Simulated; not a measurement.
# K2SiF6, settings compared

input.yaml:

```yaml
crystal:
  lattice:
    - [0.0, 4.128277, 4.128277]
    - [4.128277, 0.0, 4.128277]
    - [4.128277, 4.128277, 0.0]
  atoms:
    - { symbol: K, position: [0.25, 0.25, 0.25] }
    - { symbol: K, position: [0.75, 0.75, 0.75] }
    - { symbol: Si, position: [0.0, 0.0, 0.0] }
    - { symbol: F, position: [0.794, 0.206, 0.206] }
    - { symbol: F, position: [0.206, 0.794, 0.206] }
    - { symbol: F, position: [0.206, 0.794, 0.794] }
    - { symbol: F, position: [0.794, 0.206, 0.794] }
    - { symbol: F, position: [0.206, 0.206, 0.794] }
    - { symbol: F, position: [0.794, 0.794, 0.206] }
  symmetry: { tolerance: 0.0003 }
kpoints:
  mp_grid: { grid: [4, 4, 4], shift: [0, 0, 0] }
magnetization:
  spin_polarized: false
scf:
  occupations: { method: fermi_dirac }
hamiltonian:
  pseudopotentials: { kind: paw }
  xc: pbe
basis:
  ecutwfc: 420
output:
  forces: true
  stress: true
  eigenvalues: true
```

Launch command:

```bash
dft run input.yaml --threads 1 --pin off --max-ram 2560MiB --backend cpu --events-out ev --progress --plain --runs-dir out
```

Origin of the cell: a database entry, scaled a little.

The smearing width isn't typed, so it takes its default of 0.1 eV.

Output of this run (shortened):

```
SCF iter   1: F=—  HF=-8573.221312 eV  Δρ=6.31e-4  dr2=1.76e-4  defer=4
SCF iter   2: F=—  HF=-8573.221990 eV  Δρ=3.42e-4  dr2=4.05e-5  defer=4
SCF iter   3: F=—  HF=-8573.222324 eV  Δρ=1.37e-4  dr2=7.48e-6
SCF iter   4: F=—  HF=-8573.222357 eV  Δρ=5.08e-5  dr2=1.66e-6
SCF iter   5: F=—  HF=-8573.222358 eV  Δρ=9.47e-6  dr2=1.37e-7
SCF iter   6: F=-8573.222359 eV  HF=-8573.222359 eV  Δρ=1.11e-6  dr2=3.61e-9
SCF 1 converged in 6 iterations: F = -8573.222359 eV  dr2 = 3.61e-9
SCF converged after 6 iterations
Free energy (F): -8573.222359 eV
Harris-Foulkes:  -8573.222359 eV  (|F-HF|=5.37e-10)
Internal energy: -8573.222359 eV  (E = F + TS)
E sigma→0 (E₀):  -8573.222359 eV
Fermi energy:    4.243139 eV
--- Per-component energies (eV) ---
  E_band       = -502.530560
  E_kinetic    = 1803.875610
  E_local      = -5363.017416  (includes V_loc(G=0)·N_el)
  E_nonlocal   = 486.685376
  E_hartree    = 2012.248806
  E_xc         = -808.797381
  E_vxc        = -996.390734  (∫ρ·V_xc dr)
  E_paw        = -3280.869380  (= ΣΔE_a)
  E_vpaw       = -458.192438  (= ΣTr[D̂ρ^β])
  E_aug_tail   = 0.012371  (compensation charges beyond the density's cutoff)
  E_ewald      = -3423.360345
  E_smearing   = -0.000000  (= −TS)
  Σ components = -8573.222359   (vs F -8573.222359, Δ=0.00e0)
--- Forces (eV/Å), atoms counted from 1 ---
  atom   1  K      0.000000     0.000000    -0.000000
  atom   2  K     -0.000000    -0.000000     0.000000
  atom   3  Si    -0.000000     0.000000    -0.000000
  atom   4  F      0.423750    -0.000000    -0.000000
  atom   5  F      0.000000     0.423750     0.000000
  atom   6  F     -0.423750     0.000000    -0.000000
  atom   7  F     -0.000000    -0.423750     0.000000
  atom   8  F     -0.000000    -0.000000     0.423750
  atom   9  F      0.000000    -0.000000    -0.423750
  max |Σ_I F_I| component: 1.67e-16 eV/Å
--- Stress (GPa, compression-positive) ---
        1.713061       0.000000       0.000000
       -0.000000       1.713061       0.000000
       -0.000000      -0.000000       1.713061
  P = ⅓ Tr σ = 1.7131 GPa (17.131 kbar)
```

The same input was run again with these changes:

1. `basis.ecutwfc` 420 → "550 eV"
2. `scf.algorithm` default → direct_min
3. `scf.occupations.method` fermi_dirac → cold; `scf.occupations.width` default → 0.01; `kpoints.mp_grid.grid` [4, 4, 4] → [3, 3, 3]
4. `scf.occupations.method` fermi_dirac → methfessel_paxton; `scf.occupations.width` default → 0.2; `hamiltonian.dispersion` default → d4

```csv
run,end,SCF iterations,P (GPa),max force component (eV/Å),moment (μB),ΔE(σ→0) (meV/atom)
base,converged,6,1.71,0.424,–,0
1,converged,6,1.74,0.428,–,-3.24
2,converged,5,1.71,0.424,–,0.00
3,converged,6,1.72,0.424,–,0.01
4,converged,6,0.96,0.430,–,–
```

Energies are compared only where functional, datasets, charge and starting cell are the same.



The base run ran for 2.9 s of wall time on 1 CPU thread(s) of a shared host, from the program's own first density.
